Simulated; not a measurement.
# In2Ni3Se2 (R-3m): which magnetic order lies lowest, part 2 of 2

Which of a few magnetic orders of In2Ni3Se2 (R-3m) is lowest at one geometry?

DFT PBE, scalar-relativistic, plane waves, PAW. The steps go on from the part before.

## 7. Ferromagnetic, larger cell

input.yaml reads:

```yaml
crystal:
  lattice:
    - [2.7343873656, 1.5786992816, 4.7748040573]
    - [2.7343873656, -4.7360978447, 0.0]
    - [5.4687747311, 3.1573985631, -4.7748040573]
  atoms:
    - { symbol: In, position: [0.0, 0.0, 0.0] }
    - { symbol: In, position: [1.0, 0.0, -0.5] }
    - { symbol: Ni, position: [0.25, 0.25, -0.25], spin: 0.8 }
    - { symbol: Ni, position: [0.25, -0.25, -0.25], spin: 0.8 }
    - { symbol: Ni, position: [0.5, 0.0, 0.0], spin: 0.8 }
    - { symbol: Se, position: [0.5655613546, 0.0, -0.2827806773] }
    - { symbol: Se, position: [1.4344386454, 0.0, -0.7172193227] }
    - { symbol: In, position: [0.5, 0.5, 0.5] }
    - { symbol: In, position: [1.5, 0.5, 0.0] }
    - { symbol: Ni, position: [0.75, 0.75, 0.25], spin: 0.8 }
    - { symbol: Ni, position: [0.75, 0.25, 0.25], spin: 0.8 }
    - { symbol: Ni, position: [1.0, 0.5, 0.5], spin: 0.8 }
    - { symbol: Se, position: [1.0655613546, 0.5, 0.2172193227] }
    - { symbol: Se, position: [1.9344386454, 0.5, -0.2172193227] }
basis:
  ecutwfc: 420
  ecutrho_ratio: 4
kpoints:
  mp_grid: { grid: [6, 6, 4] }
hamiltonian:
  xc: pbe
scf:
  occupations: { method: gaussian, width: 0.05 }
  lower_state_search: "off"
output:
  forces: true
  stress: true
  eigenvalues: true
  populations: true
magnetization:
  spin_polarized: true
```

On the command line:

```
$ dft run input.yaml --threads 4 --pin off --max-ram 10240MiB --backend cpu --events-out ev --progress --plain --runs-dir out
```

Output, shortened:

```text
Warning: RAYON_NUM_THREADS=4 ignored (pool sized by the plan → 4); use --threads N
[...]
Pseudopotentials: kind: paw
Pseudopotential: In, paw, valence charge 13, recommended cutoff 420 eV (normal), In.paw
Pseudopotential: Ni, paw, valence charge 18, recommended cutoff 420 eV (normal), Ni.paw
Pseudopotential: Se, paw, valence charge 16, recommended cutoff 420 eV (normal), Se.paw
Functional definition: PBE
[...]
Crystal: 14 atoms, lattice volume = 247.341 Å³
Basis set: ecut = 420 eV, 4823 PW (Γ), exchange–correlation on 80×80×108 points (8 copies of the dense FFT grid, shifted against one another)
Bands: 138, of which v1, the nominal top of the filled ones, is band 112 counted from 1 (111 counted from 0)
Symmetry: 8 space group operations
Space group: R-3m (ITA 166), of the structure as read, at distance tolerance 6.3e-5 Å
Magnetic group: BNS 166.97 (UNI 1327), of the structure as read, at distance tolerance 6.3e-5 Å
k-points: 56 of 144
[...]
Starting moments: Σ|m| = 4.8 μB on 6 of 14 sites
[...]
WARN: the starting moments were not kept: the SCF closed with an absolute magnetisation of 4.2e-4 μB, where they sum to 4.8 μB in size (6 sites). That is at most 0.1 of that sum. Measured as dr2_m measures the in/out step, that magnetisation stands 4.8e-8 eV from none, at or under the [...]
  atom   3  Ni     0.00000000     0.00000000     0.00000000
  atom   4  Ni     0.00000000     0.00000000     0.00000000
  atom   5  Ni     0.00000000     0.00000000    -0.00000000
  atom   6  Se    -0.00423750    -0.00244652    -0.00238666
  atom   7  Se     0.00423750     0.00244652     0.00238666
  atom   8  In     0.00000000    -0.00000000    -0.00000000
[...]
--- Stress (GPa, compression-positive) ---
        0.021968      -0.069231       0.004209
       -0.069231       0.101909       0.002430
        0.004209       0.002430      -0.001793
  P = ⅓ Tr σ = 0.0407 GPa (0.407 kbar)
--- Band table (eV; the first three rows and the last of 112) ---
[...]
--- Löwdin populations: 14 sites ---
  site symbol       q [e]    m [muB]
     0     In     13.2669    -0.0000
     1     In     13.3680    -0.0000
     2     Ni     17.4914    -0.0000
     3     Ni     17.4914    -0.0000
     4     Ni     17.4915    -0.0001
     5     Se     16.1545    -0.0000
     6     Se     16.1545    -0.0000
     7     In     13.2669    -0.0000
     8     In     13.3680    -0.0000
     9     Ni     17.4914    -0.0000
    10     Ni     17.4914    -0.0000
    11     Ni     17.4915    -0.0001
    12     Se     16.1545    -0.0000
    13     Se     16.1545    -0.0000
  spilling = 0.005196 (of n_electrons = 224.000000)
```

Run time: 5 min. Hardware: 4 threads of Arm Neoverse N1, shared host; peak memory 2.7 GiB.

Result: volume 17.667 Å³/atom, pressure 0.04 GPa, a metal on this mesh, no moment left.

## 8. Antiferromagnetic, propagation vector (-1/2, 0, 1)

Edit input.yaml of step 7 so:

```diff
@@ -9,3 +9,3 @@
     - { symbol: Ni, position: [0.25, 0.25, -0.25], spin: 0.8 }
-    - { symbol: Ni, position: [0.25, -0.25, -0.25], spin: 0.8 }
+    - { symbol: Ni, position: [0.25, -0.25, -0.25], spin: -0.8 }
     - { symbol: Ni, position: [0.5, 0.0, 0.0], spin: 0.8 }
@@ -15,5 +15,5 @@
     - { symbol: In, position: [1.5, 0.5, 0.0] }
-    - { symbol: Ni, position: [0.75, 0.75, 0.25], spin: 0.8 }
+    - { symbol: Ni, position: [0.75, 0.75, 0.25], spin: -0.8 }
     - { symbol: Ni, position: [0.75, 0.25, 0.25], spin: 0.8 }
-    - { symbol: Ni, position: [1.0, 0.5, 0.5], spin: 0.8 }
+    - { symbol: Ni, position: [1.0, 0.5, 0.5], spin: -0.8 }
     - { symbol: Se, position: [1.0655613546, 0.5, 0.2172193227] }
```

On the command line:

```
$ dft run input.yaml --threads 4 --pin off --max-ram 10240MiB --backend cpu --events-out ev --progress --plain --runs-dir out
```

Output, shortened:

```text
Warning: RAYON_NUM_THREADS=4 ignored (pool sized by the plan → 4); use --threads N
[...]
[... 5 set-up lines as earlier in the session ...]
[...]
Crystal: 14 atoms, lattice volume = 247.341 Å³
Basis set: ecut = 420 eV, 4823 PW (Γ), exchange–correlation on 80×80×108 points (8 copies of the dense FFT grid, shifted against one another)
Bands: 138, of which v1, the nominal top of the filled ones, is band 112 counted from 1 (111 counted from 0)
[... 1 set-up line as earlier in the session ...]
Space group: P2 (ITA 3), of the structure as read, at distance tolerance 6.3e-5 Å
Magnetic group: BNS 3.6 (UNI 13), of the structure as read, at distance tolerance 6.3e-5 Å
k-points: 56 of 144 (time reversal used)
[...]
Starting moments: Σ|m| = 4.8 μB on 6 of 14 sites
[...]
WARN: the starting moments were not kept: the SCF closed with an absolute magnetisation of 3.5e-5 μB, where they sum to 4.8 μB in size (6 sites). That is at most 0.1 of that sum. Measured as dr2_m measures the in/out step, that magnetisation stands 4.0e-10 eV from none, at or under the [...]
  atom   3  Ni     0.00000024     0.00000013    -0.00000022
  atom   4  Ni    -0.00000023    -0.00000014     0.00000022
  atom   5  Ni     0.00000023    -0.00000039     0.00000000
  atom   6  Se    -0.00423732    -0.00244648    -0.00239359
  atom   7  Se     0.00423738     0.00244639     0.00239359
  atom   8  In     0.00000008    -0.00000014     0.00000000
[...]
--- Stress (GPa, compression-positive) ---
        0.021902      -0.069231       0.004210
       -0.069231       0.101844       0.002430
        0.004210       0.002430      -0.001837
  P = ⅓ Tr σ = 0.0406 GPa (0.406 kbar)
--- Band table (eV; the first three rows and the last of 112) ---
[...]
--- Löwdin populations: 14 sites ---
  site symbol       q [e]    m [muB]
     0     In     13.2669    -0.0000
     1     In     13.3680    -0.0000
     2     Ni     17.4914     0.0000
     3     Ni     17.4914    -0.0000
     4     Ni     17.4915    -0.0000
     5     Se     16.1545    -0.0000
     6     Se     16.1545    -0.0000
     7     In     13.2669     0.0000
     8     In     13.3680     0.0000
     9     Ni     17.4914    -0.0000
    10     Ni     17.4914     0.0000
    11     Ni     17.4915     0.0000
    12     Se     16.1545     0.0000
    13     Se     16.1545     0.0000
  spilling = 0.005196 (of n_electrons = 224.000000)
```

Wall time 4.1 min (4 threads of Arm Neoverse N1, shared host); peak memory 2.4 GiB.

In short: volume 17.667 Å³/atom, pressure 0.04 GPa, metallic, no moment left.

In this order, neighbours among magnetic atoms: 1.33333 of 4 parallel, 5.33333 of 8 parallel (shell by shell, nearest first).

## 9. Antiferromagnetic, propagation vector (0, -1/2, 1/2)

input.yaml reads:

```yaml
crystal:
  lattice:
    - [2.7343873656, -1.5786992816, -4.7748040573]
    - [-2.7343873656, -1.5786992816, -4.7748040573]
    - [0.0, 9.4721956894, 0.0]
  atoms:
    - { symbol: In, position: [0.0, 0.0, 0.0] }
    - { symbol: In, position: [-0.75, -0.75, -0.25] }
    - { symbol: Ni, position: [-0.25, -0.25, -0.25], spin: 0.8 }
    - { symbol: Ni, position: [-0.5, 0.0, 0.0], spin: 0.8 }
    - { symbol: Ni, position: [0.0, -0.5, 0.0], spin: 0.8 }
    - { symbol: Se, position: [-0.4241710159, -0.4241710159, -0.1413903386] }
    - { symbol: Se, position: [-1.0758289841, -1.0758289841, -0.3586096614] }
    - { symbol: In, position: [0.5, 0.5, 0.5] }
    - { symbol: In, position: [-0.25, -0.25, 0.25] }
    - { symbol: Ni, position: [0.25, 0.25, 0.25], spin: -0.8 }
    - { symbol: Ni, position: [0.0, 0.5, 0.5], spin: -0.8 }
    - { symbol: Ni, position: [0.5, 0.0, 0.5], spin: -0.8 }
    - { symbol: Se, position: [0.0758289841, 0.0758289841, 0.3586096614] }
    - { symbol: Se, position: [-0.5758289841, -0.5758289841, 0.1413903386] }
basis:
  ecutwfc: 420
  ecutrho_ratio: 4
kpoints:
  mp_grid: { grid: [6, 6, 4] }
hamiltonian:
  xc: pbe
scf:
  occupations: { method: gaussian, width: 0.05 }
  lower_state_search: "off"
output:
  forces: true
  stress: true
  eigenvalues: true
  populations: true
magnetization:
  spin_polarized: true
```

On the command line:

```
$ dft run input.yaml --threads 4 --pin off --max-ram 10240MiB --backend cpu --events-out ev --progress --plain --runs-dir out
```

Output, shortened:

```text
Warning: RAYON_NUM_THREADS=4 ignored (pool sized by the plan → 4); use --threads N
[...]
[... 5 set-up lines as earlier in the session ...]
[...]
Crystal: 14 atoms, lattice volume = 247.341 Å³
Basis set: ecut = 420 eV, 4837 PW (Γ), exchange–correlation on 80×80×128 points (8 copies of the dense FFT grid, shifted against one another)
Bands: 138, of which v1, the nominal top of the filled ones, is band 112 counted from 1 (111 counted from 0)
[... 1 set-up line as earlier in the session ...]
Space group: Cm (ITA 8), of the structure as read, at distance tolerance 6.3e-5 Å
Magnetic group: BNS 8.35 (UNI 42), of the structure as read, at distance tolerance 6.3e-5 Å
k-points: 47 of 144 (time reversal used)
[...]
Starting moments: Σ|m| = 4.8 μB on 6 of 14 sites
[...]
WARN: the starting moments were not kept: the SCF closed with an absolute magnetisation of 6.0e-6 μB, where they sum to 4.8 μB in size (6 sites). That is at most 0.1 of that sum. Measured as dr2_m measures the in/out step, that magnetisation stands 1.1e-11 eV from none, at or under the [...]
  atom   3  Ni     0.00000000     0.00000014     0.00000017
  atom   4  Ni     0.00000016    -0.00000005     0.00000023
  atom   5  Ni    -0.00000016    -0.00000005     0.00000023
  atom   6  Se     0.00000000     0.00063137    -0.00278260
  atom   7  Se     0.00000000    -0.00063138     0.00278251
  atom   8  In     0.00000000     0.00000001     0.00000002
[...]
--- Stress (GPa, compression-positive) ---
        0.147311       0.000000       0.000000
        0.000000      -0.082998      -0.032519
        0.000000      -0.032520       0.065527
  P = ⅓ Tr σ = 0.0433 GPa (0.433 kbar)
--- Band table (eV; the first three rows and the last of 94) ---
[...]
--- Löwdin populations: 14 sites ---
  site symbol       q [e]    m [muB]
     0     In     13.2676    -0.0000
     1     In     13.3665     0.0000
     2     Ni     17.4909    -0.0000
     3     Ni     17.4914    -0.0000
     4     Ni     17.4914    -0.0000
     5     Se     16.1549    -0.0000
     6     Se     16.1549    -0.0000
     7     In     13.2676     0.0000
     8     In     13.3665    -0.0000
     9     Ni     17.4909     0.0000
    10     Ni     17.4914     0.0000
    11     Ni     17.4914     0.0000
    12     Se     16.1549     0.0000
    13     Se     16.1549     0.0000
  spilling = 0.005200 (of n_electrons = 224.000000)
```

Run time: 4 min. Hardware: 4 threads of Arm Neoverse N1, shared host; peak memory 2.2 GiB.

Result: volume 17.667 Å³/atom, pressure 0.04 GPa, no gap, no moment left.

In this order, neighbours among magnetic atoms: 2.66667 of 4 parallel, 4 of 8 parallel (shell by shell, nearest first).

## 10. No spin polarisation

input.yaml reads:

```yaml
crystal:
  lattice:
    - [2.7343873656, 1.5786992816, 4.7748040573]
    - [-2.7343873656, 1.5786992816, 4.7748040573]
    - [0.0, -3.1573985631, 4.7748040573]
  atoms:
    - { symbol: In, position: [0.0, 0.0, 0.0] }
    - { symbol: In, position: [0.5, 0.5, 0.5] }
    - { symbol: Ni, position: [0.0, 0.0, 0.5] }
    - { symbol: Ni, position: [0.0, 0.5, 0.0] }
    - { symbol: Ni, position: [0.5, 0.0, 0.0] }
    - { symbol: Se, position: [0.2827806773, 0.2827806773, 0.2827806773] }
    - { symbol: Se, position: [0.7172193227, 0.7172193227, 0.7172193227] }
basis:
  ecutwfc: 420
  ecutrho_ratio: 4
kpoints:
  mp_grid: { grid: [8, 8, 8] }
hamiltonian:
  xc: pbe
scf:
  occupations: { method: gaussian, width: 0.05 }
output:
  forces: true
  stress: true
  eigenvalues: true
```

On the command line:

```
$ dft run input.yaml --threads 4 --pin off --max-ram 10240MiB --backend cpu --events-out ev --progress --plain --runs-dir out
```

Output, shortened:

```text
Warning: RAYON_NUM_THREADS=4 ignored (pool sized by the plan → 4); use --threads N
[...]
[... 5 set-up lines as earlier in the session ...]
[...]
Crystal: 7 atoms, lattice volume = 123.671 Å³
Basis set: ecut = 420 eV, 2403 PW (Γ), exchange–correlation on 80×80×80 points (8 copies of the dense FFT grid, shifted against one another)
Bands: 68, of which v1, the nominal top of the filled ones, is band 56 counted from 1 (55 counted from 0)
[... 1 set-up line as earlier in the session ...]
Space group: R-3m (ITA 166), of the structure as read, at distance tolerance 5.0e-5 Å
k-points: 65 of 512
[...]
SCF iter   8: F=-39655.218301 eV  HF=-39655.218301 eV  |F-HF|=1.89e-8  |Δ(HF+E_count)|=   1.30e-8  Δρ=3.31e-6  dr2=2.06e-8  ethr=8.93e-11  ⟨swp⟩=8.9  Hψ=20439  notcnv=0
[...]
SCF converged after 8 iterations
Free energy (F): -39655.218301 eV
[...]
E sigma→0 (E₀):  -39655.216027 eV
Entropy (-TS):   -0.004549 eV (-0.650 meV/atom)
Fermi energy:    12.900756 eV
[...]
--- Forces (eV/Å), atoms counted from 1 ---
  atom   1  In    -0.00000000     0.00000000    -0.00000000
  atom   2  In     0.00000000     0.00000000     0.00000000
  atom   3  Ni     0.00000000     0.00000000     0.00000000
  atom   4  Ni     0.00000000     0.00000000     0.00000000
  atom   5  Ni     0.00000000    -0.00000000     0.00000000
  atom   6  Se    -0.00000000    -0.00000000    -0.00104660
  atom   7  Se    -0.00000000     0.00000000     0.00104660
[...]
--- Stress (GPa, compression-positive) ---
       -0.028522       0.000000       0.000000
        0.000000      -0.028522       0.000000
        0.000000       0.000000      -0.004483
  P = ⅓ Tr σ = -0.0205 GPa (-0.205 kbar)
--- Band table (eV; the first three rows and the last of 65) ---
[...]
```

It took 17 s on 4 threads of Arm Neoverse N1, shared host; peak memory 0.79 GiB.

In short: volume 17.667 Å³/atom, pressure -0.02 GPa, no gap.

## 11. Comparison

Orders of one name are numbered as they were run above.

```csv
order,above the lowest (meV/atom),largest moment (μB),pressure (GPa),gap on the mesh (eV),order kept
ferromagnetic,0.0,0.00,0.0,0.00,no
"antiferromagnetic, propagation vector (0, 0, 3/2) (1)",0.0,0.00,0.0,0.00,no
"antiferromagnetic, propagation vector (0, 0, 3/2) (2)",0.0,0.00,0.0,0.00,no
"antiferromagnetic, propagation vector (0, -1/2, 1/2) (1)",0.0,0.00,0.0,0.00,no
"antiferromagnetic, propagation vector (-1/2, 0, 1)",0.0,0.00,0.0,0.00,no
"antiferromagnetic, propagation vector (0, -1/2, 1/2) (2)",0.0,0.00,0.0,0.00,no
no spin polarisation,0.0,0.00,0.0,0.00,yes
```

The first row is the run of the earlier session that started with parallel moments (-5665.0309 eV/atom). A larger cell is measured against the parallel state in that same cell where that was run, so that mesh errors cancel.

The work goes on in this order: no spin polarisation, the lowest.

## 12. Relaxing the chosen order

Edit input.yaml of step 10 so:

```diff
@@ -26 +26,5 @@
   eigenvalues: true
+relax:
+  f_tol: 0.01
+  max_steps: 30
+  cell: { stress_tol: 0.05 }
```

On the command line:

```
$ dft run input.yaml --threads 4 --pin off --max-ram 10240MiB --backend cpu --events-out ev --progress --plain --runs-dir out
```

Output, shortened:

```text
Warning: RAYON_NUM_THREADS=4 ignored (pool sized by the plan → 4); use --threads N
[...]
[... 5 set-up lines as earlier in the session ...]
[...]
Crystal: 7 atoms, lattice volume = 123.671 Å³
Basis set: ecut = 420 eV, 2403 PW (Γ), exchange–correlation on 80×80×80 points (8 copies of the dense FFT grid, shifted against one another)
Bands: 68, of which v1, the nominal top of the filled ones, is band 56 counted from 1 (55 counted from 0)
[... 2 set-up lines as earlier in the session ...]
k-points: 65 of 512
[...]
        0.000000      -0.028517       0.000000
        0.000000       0.000000      -0.004412
  P = ⅓ Tr σ = -0.0205 GPa (-0.205 kbar)
--- Band table (eV; the first three rows and the last of 65) ---
[...]
--- Relaxed structure (1 steps of the walk, 1 accepted, 1 SCFs on fresh bases) ---
  F+E_penalty+E_count = -39655.21830123 eV   max|allowed force component| = 1.035e-3 eV/Å   (the final SCF, on the basis selected at the relaxed cell)
  cell:  # Å, volume = 123.6705 Å³
    - [2.734387365572976, 1.5786992815989358, 4.77480405729449]
    - [-2.734387365572976, 1.5786992815989358, 4.77480405729449]
    - [0.0, -3.157398563147871, 4.774804057311021]
  atoms:
    - { symbol: In, position: [0.0, 0.0, 0.0] }
    - { symbol: In, position: [0.5, 0.5, 0.5] }
    - { symbol: Ni, position: [-2.7755575615628914e-17, -2.7755575615628914e-17, 0.5] }
    - { symbol: Ni, position: [0.0, 0.5, 0.0] }
    - { symbol: Ni, position: [0.5, 0.0, 0.0] }
    - { symbol: Se, position: [0.28278067729999995, 0.28278067729999995, 0.2827806773] }
    - { symbol: Se, position: [0.7172193226999999, 0.7172193226999999, 0.7172193227000001] }
```

It took 38 s on 4 threads of Arm Neoverse N1, shared host; peak memory 0.81 GiB.

How the relaxation went:

```csv
step,energy from step 1 (meV/atom),largest force component (eV/Å),pressure (GPa),volume (Å³/atom)
1,0.0,0.001,-0.02,17.667
2,0.0,0.001,-0.02,17.667
```

Step 1 is the start. Step 2 repeats the geometry before it on a plane-wave basis chosen anew for the final cell, which leaves the energy as it was. The run keeps the 12 symmetry operations that it found, so it can't reach a distortion that breaks them.

In short: volume 17.667 Å³/atom, pressure -0.02 GPa, no gap.

## 13. Outcome

What follows sums up all 2 parts.

```
                  quantity                       value
              orders tried                           7
                    lowest        no spin polarisation
      largest moment there                     0.00 μB
volume in the chosen order  17.67 Å³/atom at -0.02 GPa
```

Of the orders that kept their pattern, the lowest is: no spin polarisation. Where the order wasn't kept, moments died or turned during the run, so that row belongs to another state than the one started. Only these orders were tried, at zero temperature; the one found in experiment may not be among them. A run loses the moments it was seeded with; other starts can end magnetic.
